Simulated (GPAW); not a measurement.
Here is a GPAW 26.7.0 calculation.

The input run.py:

```python
from ase import Atoms
from ase.eos import EquationOfState
from ase.io import Trajectory
from ase.units import GPa
from gpaw import GPAW, PW

atoms = Atoms(['Ge', 'Ge', 'Ge', 'Ge'],
              cell=[[3.9975858431, 0.0, 0.0],
                    [-1.9987929216, 3.462010894, 0.0],
                    [0.0, 0.0, 6.59937795]],
              scaled_positions=[[0.3333333333, 0.6666666667, 0.93709875],
                                [0.6666666667, 0.3333333333, 0.43709875],
                                [0.3333333333, 0.6666666667, 0.56290125],
                                [0.6666666667, 0.3333333333, 0.06290125]],
              pbc=True)

traj = Trajectory('eos.traj', 'w')
volumes, energies = [], []
for x in [0.94, 0.96, 0.98, 1.0, 1.02, 1.04, 1.06]:
    a = atoms.copy()
    a.set_cell(atoms.cell * x**(1 / 3), scale_atoms=True)
    calc = GPAW(mode=PW(600),
                xc='MGGA_X_R2SCAN+MGGA_C_R2SCAN',
                kpts={'size': (6, 6, 4), 'gamma': True},
                occupations={'name': 'fermi-dirac', 'width': 0.05},
                nbands=18,
                convergence={'density': 1e-05, 'energy': 1e-05},
                maxiter=150,
                txt=f'eos-{x:.2f}.txt')
    a.calc = calc
    energies.append(a.get_potential_energy(force_consistent=True))
    volumes.append(a.get_volume())
    p = -a.get_stress()[:3].mean() / GPa
    calc.write(f'eos-{x:.2f}.gpw')
    traj.write(a)
    print(f'{x:.2f} {volumes[-1]:10.4f} A^3 {energies[-1]:14.6f} eV {p:9.3f} GPa', flush=True)

v0, e0, B = EquationOfState(volumes, energies, eos='birchmurnaghan').fit()
print(f'V0 = {v0:.4f} A^3, E0 = {e0:.6f} eV, B0 = {B / GPa:.2f} GPa')
```

Potentials or basis: GPAW PAW data sets (gpaw-data 1.2.1), pw.

Launch:

```console
$ OMP_NUM_THREADS=1 python run.py
```

(1) Predict the equilibrium volume.

(2) Predict the bulk modulus at fixed shape and positions.

Answers

(1) 22.86 Å³/atom (rough: see the caveat).

(2) 71 GPa (rough).

Caveat: the cell was scaled at fixed shape and fractional positions, which overstates the stiffness of a crystal with free parameters, most of all of layers and chains; the PAW data sets were made with another functional, which shifts forces and pressure a little.

Cost: the r2SCAN equation of state behind this (4 atoms in its input) took 10 min of wall time on one thread of Arm Neoverse V2. The host was shared with other jobs, which can slow a run.
